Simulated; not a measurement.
**CO on several surfaces: where does it stick?**

Plane-wave DFT, PBE+D3(BJ), scalar-relativistic PAW potentials, cutoff 420 eV, no spin-orbit coupling; no spin polarisation. One CO on the relaxed slab of each surface, relaxed from 2 starts; the lowest end is kept. E_ads counts from the clean slab and the free molecule, negative is bound, no zero-point or thermal terms.

| surface | area per molecule (Å²) | slab thickness (Å) |
| --- | --- | --- |
| ZnO (P6_3mc)(100), top plane ZnO | 34 | 6.6 |
| Ag (Fm-3m)(111), top plane Ag | 29 | 4.7 |
| Cu (Fm-3m)(100), top plane Cu | 25 | 5.3 |

Q: Order the surfaces by binding, and say what becomes of the molecule.

A:
```csv
surface,E_ads (eV),ends as,lowest atom over the slab (Å)
"Cu (Fm-3m)(100), top plane Cu",-1.12,one piece,1.84
"ZnO (P6_3mc)(100), top plane ZnO",-0.54,one piece,1.62
"Ag (Fm-3m)(111), top plane Ag",-0.38,one piece,2.12
```

Q: What does that mean for selective growth or etching at 400 K?

A: Where it stays in one piece the residence time is τ = 10⁻¹³ s × exp(−E_ads/k_BT): Cu (Fm-3m)(100), top plane Cu 10^1 s, ZnO (P6_3mc)(100), top plane ZnO 10^-6 s, Ag (Fm-3m)(111), top plane Ag 10^-8 s. Times of over a second mean that it doesn't desorb within a process step: it stays, reacts or is displaced. The spread of 0.74 eV between the strongest and the weakest surface is 21 k_BT, which favours Cu (Fm-3m)(100), top plane Cu. Selectivity in a process also hangs on barriers, coverage, defects and the groups that really cover the surface; few starts were tried, so lower ends can exist.

Slabs are thin, meshes coarse (errors of a tenth or two of an eV), and their faces ideal or simply closed, not reconstructed as in a reactor.

Cost: about 150 core-minutes for the runs cited, on Intel Xeon 6975P-C (Granite Rapids), Intel Xeon Platinum 8259CL (Skylake/Cascade Lake), Intel Xeon Processor @ 2.50GHz (Skylake/Cascade Lake) (shared hosts).